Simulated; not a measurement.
The system is YCu2Ge2.

```
Y Ge Cu
1.0
    -2.01536    2.01536    5.13722
     2.01536   -2.01536    5.13722
     2.01536    2.01536   -5.13722
Y Ge Cu
1 2 2
Cartesian
  0.0000 0.0000 0.0000
  0.0000 0.0000 3.9110
  0.0000 0.0000 6.3634
  2.0154 0.0000 2.5686
  0.0000 2.0154 2.5686
```

The cell comes from a database or a generator and needn't be the stable form of this composition.

| Property | Result |
| --- | --- |
| Program | unnamed code |
| Task | single point |
| Functional | PBE |
| Potentials or basis | built-in PAW |
| Cutoff | 420 eV (not typed: the program's choice for these potentials) |
| k mesh | 9 × 9 × 9 |
| Occupations | fermi-dirac, width 0.05 eV |
| Spin | no spin polarisation |

On this cell: pressure 2.5 GPa; largest force 0.028 eV/Å; band gap on the k mesh none (metal or under the smearing width).

The same run follows on a disturbed copy (atoms moved at random, drawn with an rms of 0.05 Å):

```
Y Ge Cu
1.0
    -2.01536    2.01536    5.13722
     2.01536   -2.01536    5.13722
     2.01536    2.01536   -5.13722
Y Ge Cu
1 2 2
Cartesian
  0.0357 0.0591 0.0109
  -0.0022 -0.0175 3.9314
  -0.0251 0.0265 6.3811
  1.9947 0.0307 2.5551
  0.0515 2.0265 2.5690
```

Question: What does the disturbed cell give?

Answer: The energy (extrapolated to zero smearing) moves by +8.0 meV/atom; pressure 2.8 GPa; largest force 0.629 eV/Å; band gap on the k mesh none (metal or under the smearing width).

Forces on the atoms (eV/Å):
```
Y   -0.246 -0.287 -0.039
Ge  -0.040  0.318 -0.130
Ge   0.597  0.098 -0.173
Cu   0.163 -0.001  0.180
Cu  -0.474 -0.127  0.161
```

Stress tensor (GPa, compression positive):
```
 2.70  0.09 -1.03
 0.09  2.83  0.13
-1.03  0.13  2.73
```

Of two timed runs behind this (PBE single point; inputs of 5 atoms), the shorter took 9.8 s of wall time and the longer 52 s, on 2 threads of Arm Neoverse V2. Launch command: `dft run input.yaml --threads 2 --pin off --max-ram 5120MiB --backend cpu --events-out ev --progress --plain --runs-dir out`. The hosts were shared, and the program was a development build.
